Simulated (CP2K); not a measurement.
TlBr:

```
Tl Br
1.0
     4.72636    0.00000    0.00000
     2.36318    4.09315    0.00000
     2.36318    1.36438    3.85906
Tl Br
1 1
Cartesian
  0.0000 0.0000 0.0000
  4.7264 2.7288 1.9295
```

The cell comes from a database or a generator and needn't be the stable form of this composition.

Base run:

- Program: CP2K 2026.2
- Functional: PBE
- Potentials or basis: POTENTIAL_UZH Tl GTH-PBE0-q13, Br GTH-PBE0-q7; DZVP-MOLOPT-SR-GTH basis
- Density cutoff: 6123 eV
- k mesh: 7 × 7 × 7
- Occupations: fermi-dirac, width 0.05 eV
- Spin: no spin polarisation

Its results: band gap on the k mesh 2.48 eV, direct; pressure 1.5 GPa.

Q: The run is repeated on the same cell with these changes: potentials or basis from POTENTIAL_UZH Tl GTH-PBE0-q13, Br GTH-PBE0-q7; DZVP-MOLOPT-SR-GTH basis to GTH_POTENTIALS Tl GTH-PBE-q13, Br GTH-BLYP-q7; DZVP-MOLOPT-SR-GTH basis; potentials from Tl GTH-PBE0-q13 of POTENTIAL_UZH, Br GTH-PBE0-q7 of POTENTIAL_UZH to Tl GTH-PBE-q13 of GTH_POTENTIALS, Br GTH-BLYP-q7 of GTH_POTENTIALS. What comes out?

A: Band gap on the k mesh 2.43 eV, direct; pressure 1.1 GPa.

Caveats: spin-orbit coupling is left out, which as a rule narrows the gap of such compounds by several tenths of an eV; an odd mesh through Γ misses points on the zone boundary, where band edges often lie; the basis of atomic orbitals isn't converged, which shifts pressures, moduli and gaps; the potentials were made for another functional, which shifts forces and pressure (some runs).

Two timed runs behind this (PBE single point; inputs of 2 atoms) needed 19 s of wall time each, on one thread of Arm Neoverse V1. Launch command: `OMP_NUM_THREADS=1 cp2k.psmp -i tlbr_scf.inp -o tlbr_scf.out`. The hosts were shared with other jobs.
